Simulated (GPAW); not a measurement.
A run of GPAW 26.7.0:

Contents of run.py:

```python
from ase import Atoms
from ase.dft.bandgap import bandgap
from ase.io import write
from ase.units import GPa
from gpaw import GPAW, PW

atoms = Atoms(['W', 'W', 'O', 'O', 'O', 'O', 'O', 'O'],
              cell=[[5.3031, 0.0, 0.0],
                    [0.0, 5.3031, 0.0],
                    [0.0, 0.0, 3.9348]],
              scaled_positions=[[0.0, 0.5, 0.0664],
                                [0.5, 0.0, 0.9336],
                                [0.0, 0.5, 0.506],
                                [0.5, 0.0, 0.494],
                                [0.25, 0.25, 0.0],
                                [0.75, 0.25, 0.0],
                                [0.75, 0.75, 0.0],
                                [0.25, 0.75, 0.0]],
              pbc=True)

calc = GPAW(mode=PW(800),
            xc='PBE',
            kpts={'size': (4, 4, 5), 'gamma': True},
            occupations={'name': 'fermi-dirac', 'width': 0.05},
            nbands=55,
            convergence={'density': 1e-05, 'energy': 1e-05},
            maxiter=150,
            txt='gpaw.txt')
atoms.calc = calc
energy = atoms.get_potential_energy()
forces = atoms.get_forces()
stress = atoms.get_stress()
calc.write('gs.gpw')
write('result.traj', atoms)
print(f'Energy: {energy:.6f} eV')
print('Forces (eV/A):')
print(forces.round(4))
print('Stress (GPa):', (stress / GPa).round(3))
print('Fermi level:', round(calc.get_fermi_level(), 4), 'eV')
print(f'Gap: {bandgap(calc)[0]:.4f} eV, direct: {bandgap(calc, direct=True)[0]:.4f} eV')
```

Potentials or basis: GPAW PAW data sets (gpaw-data 1.2.1), pw.

Command:

```bash
$ OMP_NUM_THREADS=1 python run.py
```

Hardware: 1 thread of Arm Neoverse V2, with other jobs on the host.

Question: Estimate the wall time of this run.

Answer: Run time: 100 s on 1 thread of Arm Neoverse V2, on a shared host, peak memory 0.32 GiB. Counts: scf iterations 11, plane waves 5716, bands 55, k points 18.
